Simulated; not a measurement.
Runs of the program on Ta2C. The structure is trigonal, space group P-3m1 (No. 164). Conventional cell: a = 3.106 Å, b = 3.106 Å, c = 4.946 Å, α = 90.00°, β = 90.00°, γ = 120.00°. Ta (site symmetry 3m) is surrounded by 3 C at 2.18 Å. Around C (site symmetry -3m) lie 6 Ta at 2.18 Å.

```tsv
task	level	potentials or basis	spin	U	cell	k mesh	cutoff (eV)	smearing	hubbard projectors	double counting	mesh quality	gap on the mesh (eV)	pressure (GPa)	largest force (eV/Å)
relaxation of the atoms	PBE	SPMS NC	off	-	atoms relaxed from: atoms moved at random, drawn with an rms of 0.02 Å	10 × 10 × 6	1034	gaussian 0.05 eV	-	-	not flagged	none	3.6	-
projected density of states	HSE03	built-in PAW	collinear, antiferromagnetic start	-	cell strained at random at fixed volume	6 × 6 × 4	420	fermi-dirac 0.05 eV	-	-	coarse	none	-0.2	0.38
electrostatic potential	PBE+D4+U	PseudoDojo standard (PBE files)	SOC, no magnetisation	Ta d U = 7 eV	volume scaled by 1.25	10 × 10 × 6	1116	methfessel-paxton 0.1 eV	ortho-atomic (the default)	fll (the default)	not flagged	(a)	-21.2	1.43
single point	HSE03	PseudoDojo standard (PBEsol files)	off	-	as given	5 × 5 × 3	1116	methfessel-paxton 0.1 eV	-	-	coarse	none	(b)	0.36
```

Task: Fill in the values left out.

Result: (a) 1.84; (b) 0.9.

Caveats: some runs use coarse meshes; the thresholds are loose for stress (some runs); the magnetic or orbital state may not be the lowest (some runs); the PAW data sets come from PBE, with cores solved anew for the run's functional, which leaves a small shift of forces and pressure (some runs); the starting moments weren't kept (some runs); the U is typed as a test and isn't derived for this compound (some runs); the potentials were made for another functional, which shifts forces and pressure (some runs).

A k mesh can miss the band edges, and rows without SOC leave out spin-orbit coupling on Ta.

A gap of «none» marks a metal or a gap under the smearing width.

Cost: 4 timed runs behind this (inputs of 3 atoms) needed 23 to 70 s of wall time each, on 2 threads of Intel Xeon 6975P-C (Granite Rapids). For example: HSE03 single point, 23 s; PBE relaxation, 52 s. Launch command: `dft run input.yaml --threads 2 --pin off --max-ram 5120MiB --backend cpu --events-out ev --progress --plain --runs-dir out`. The times give a sense of scale, and aren't a controlled comparison. The hosts were shared, and the program was a development build.
